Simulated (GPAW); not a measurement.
Runs of GPAW 26.7.0 on HfS2. The structure is trigonal, space group P-3m1 (No. 164). Conventional cell: a = 3.640 Å, b = 3.640 Å, c = 6.056 Å, α = 90.00°, β = 90.00°, γ = 120.00°. Around Hf (site symmetry -3m) lie 6 S at 2.54 Å. Around S (site symmetry 3m) lie 3 Hf at 2.54 Å. The cell is a database's computed one.

```csv
task,level,potentials or basis,spin,cell,k mesh,cutoff (eV),smearing,maxiter,optimizer,fmax,max steps,target pressure,gap on the mesh (eV),pressure (GPa),largest force (eV/Å)
single point,RPBE,"the program's PAW data sets (release 1.2.1) made for this functional, pw",off,as given,8 × 8 × 5,600,gaussian 0.05 eV,150,-,-,-,-,(a),4.5,0.37
single point,PBE,"GPAW PAW data sets (gpaw-data 1.2.1), pw",off,as given,8 × 8 × 5,600,gaussian 0.025 eV,150,-,-,-,-,1.21,2.0,0.24
single point,PBE,"GPAW PAW data sets (gpaw-data 1.2.1), pw",off,as given,7 × 7 × 4,500,fermi-dirac 0.05 eV,120,-,-,-,-,1.24,2.0,0.24
single point,PBE,"GPAW PAW data sets (gpaw-data 1.2.1), pw",off,as given,8 × 8 × 5,600,gaussian 0.029 eV,150,-,-,-,-,1.21,2.0,0.24
single point,PBE,"GPAW PAW data sets (gpaw-data 1.2.1), pw",off,as given,8 × 8 × 5,600,gaussian 0.019 eV,150,-,-,-,-,1.21,2.0,0.24
relaxation of cell and atoms,PW91,"PAW data sets generated in the run's folder for this functional, pw",off,relaxed to 1 GPa,6 × 6 × 3,600,fermi-dirac 0.05 eV,150,FIRE,0.02 eV/Å,60,1 GPa,1.21,1.0,0.01
band structure,revPBE,"the program's PAW data sets (release 1.2.1) made for this functional, pw","SOC, no magnetisation",as given,6 × 6 × 3,600,fermi-dirac 0.05 eV,150,-,-,-,-,1.23,(b),0.33
single point,PBE,"GPAW PAW data sets (gpaw-data 1.2.1), pw",off,as given,8 × 8 × 5,600,gaussian 0.013 eV,150,-,-,-,-,1.21,2.0,0.24
```

Question: Estimate the missing entries.

Answer: (a) 1.28; (b) 3.9.

Caveats: this functional lacks dispersion, which binds the layers, so the pressure and a relaxed spacing across them are unreliable; spin-orbit coupling is left out, which moves the levels of the heavy elements (some runs); an odd mesh through Γ misses points on the zone boundary, where band edges often lie (some runs); the cutoff is short for stress and forces, so pressures can be off by a GPa or more (some runs); the real-space grid changes only in steps as the cell moves (some runs); spin-orbit coupling was added after a scalar SCF, so levels and gaps hold it while energy, forces, pressure and moments don't (some runs); this program's spin-orbit splittings come out too wide for heavy elements (some runs).

A k mesh can miss the band edges, and rows without SOC leave out spin-orbit coupling on Hf.

Wall time of the runs with 3 atoms in the input: revPBE band structure, 42 s; PBE single point (5 runs), 14 to 49 s each; RPBE single point, 45 s; PW91 cell relaxation, 2.5 min. They ran on one thread of various AMD EPYC, Arm Neoverse and Intel Xeon processors. Each time covers all that its run computed. The hosts were shared, so the times are rough.
